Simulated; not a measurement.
**LaNi4B (P6/mmm): other levels of theory at one geometry**

One table from this session's results is given with a row withheld; the runs are named, their logs left out.

Program: an electronic-structure code. Level of theory: DFT at several levels, plane waves, PAW. These are calculated values, not measurements.

1 further run of the same task is left out (set aside as unsound or not needed).

## Starting point

It takes space group P6/mmm (No. 191, hexagonal). Conventional cell: a = 5.107 Å, b = 5.107 Å, c = 7.015 Å, α = 90.00°, β = 90.00°, γ = 120.00°. La (site symmetry 6/mmm) is surrounded by 12 Ni at 2.93 Å and 6 B at 2.95 Å. Around La (site symmetry 6/mmm) lie 18 Ni at 2.95 to 3.29 Å. Ni (site symmetry 2mm) has 2 B at 2.06 Å as nearest neighbours. Ni (site symmetry -6m2) is surrounded by 6 Ni at 2.54 Å. B (site symmetry -6m2) is surrounded by 6 Ni at 2.06 Å and 3 La at 2.95 Å.

Structure file:

```cif
data_structure
_symmetry_space_group_name_H-M 'P6/mmm'
_symmetry_Int_Tables_number 191
_cell_length_a 5.1066
_cell_length_b 5.1066
_cell_length_c 7.0147
_cell_angle_alpha 90.000
_cell_angle_beta 90.000
_cell_angle_gamma 120.000
_cell_volume 158.42
loop_
_atom_site_label
_atom_site_type_symbol
_atom_site_symmetry_multiplicity
_atom_site_Wyckoff_symbol
_atom_site_fract_x
_atom_site_fract_y
_atom_site_fract_z
_atom_site_occupancy
La1 La 1 b 0.00000 0.00000 0.50000 1
La2 La 1 a 0.00000 0.00000 0.00000 1
Ni1 Ni 6 i 0.50000 0.00000 0.29512 1
Ni2 Ni 2 c 0.33333 0.66667 0.00000 1
B1 B 2 d 0.33333 0.66667 0.50000 1
```

An earlier run at PBE left this cell at 13.202 Å³/atom and 0.03 GPa (6×6×4 mesh), a metal on this mesh, no moment left.

Levels to run: PBE+SOC, moments along [001]; r²SCAN; PBEsol; LDA. Hardware: 4 threads of Intel Xeon 6975P-C (Granite Rapids), shared host.

Set-up of the first run:

Contents of input.yaml:

```yaml
crystal:
  lattice:
    - [5.10662659, 0.0, 0.0]
    - [-2.553313295, 4.4224683545, 0.0]
    - [0.0, 0.0, 7.0146848962]
  atoms:
    - { symbol: La, position: [0.0, 0.0, 0.5] }
    - { symbol: La, position: [0.0, 0.0, 0.0] }
    - { symbol: Ni, position: [0.5, 0.0, 0.2951188417], spin: 0.8, spin_axis: [0.0, 0.0, 1.0] }
    - { symbol: Ni, position: [0.5, 0.5, 0.2951188417], spin: 0.8, spin_axis: [0.0, 0.0, 1.0] }
    - { symbol: Ni, position: [0.0, 0.5, 0.2951188417], spin: 0.8, spin_axis: [0.0, 0.0, 1.0] }
    - { symbol: Ni, position: [0.0, 0.5, 0.7048811583], spin: 0.8, spin_axis: [0.0, 0.0, 1.0] }
    - { symbol: Ni, position: [0.5, 0.5, 0.7048811583], spin: 0.8, spin_axis: [0.0, 0.0, 1.0] }
    - { symbol: Ni, position: [0.5, 0.0, 0.7048811583], spin: 0.8, spin_axis: [0.0, 0.0, 1.0] }
    - { symbol: Ni, position: [0.3333333333, 0.6666666667, 0.0], spin: 0.8, spin_axis: [0.0, 0.0, 1.0] }
    - { symbol: Ni, position: [0.6666666667, 0.3333333333, 0.0], spin: 0.8, spin_axis: [0.0, 0.0, 1.0] }
    - { symbol: B, position: [0.3333333333, 0.6666666667, 0.5] }
    - { symbol: B, position: [0.6666666667, 0.3333333333, 0.5] }
basis:
  ecutwfc: 420
  ecutrho_ratio: 4
kpoints:
  mp_grid: { grid: [6, 6, 4] }
hamiltonian:
  xc: pbe
scf:
  occupations: { method: gaussian, width: 0.05 }
output:
  forces: true
  stress: true
  eigenvalues: true
  populations: true
  hubbard: { sites: [{ species: La, l: f }] }
  dos: { projected: true, de: 0.02 }
  write_density: true
  write_potential: true
  elf: true
  volumetric_format: npy
magnetization:
  noncollinear: true
  spin_orbit: true
```

The run is started by

```bash
dft run input.yaml --threads 4 --pin off --max-ram 8192MiB --backend cpu --events-out ev --progress --plain --runs-dir out
```

Among the steps run: PBE+SOC, moments along [001]; r²SCAN; PBEsol; LDA.

One of the session's tables, all rows but one given; the rest of the session is left out.

```
                       level  pressure (GPa)
                         PBE             0.0
                         LDA               ?
                      PBEsol            -6.7
PBE+SOC, moments along [001]             0.0
                      r²SCAN            -3.8
```

Q: Estimate the row for LDA from the others.

As computed: pressure (GPa): -11.5. In the column «pressure (GPa)» it is the lowest.

The pressure runs from -11.5 GPa (LDA) to 0.0 GPa (PBE); a negative pressure means that level wants a smaller cell, a positive one a larger cell. Total energies of different levels have different zeros and can't be compared.

Limits of these values: Warnings in the runs' records: seeded moment not kept, stress scf threshold loose, stability check not made.

Timing: 5 timed runs behind this (inputs of 12 atoms) took 12 s to 2.5 min of wall time each (median 45 s), on 4 threads of Intel Xeon 6975P-C (Granite Rapids). For example: LDA single point, 12 s; PBEsol single point, 17 s; r2SCAN single point, 47 s; PBE single point with spin-orbit coupling, 2.5 min. Each time covers all that its run computed. The machines were shared, so the times are rough. The program was a development build.
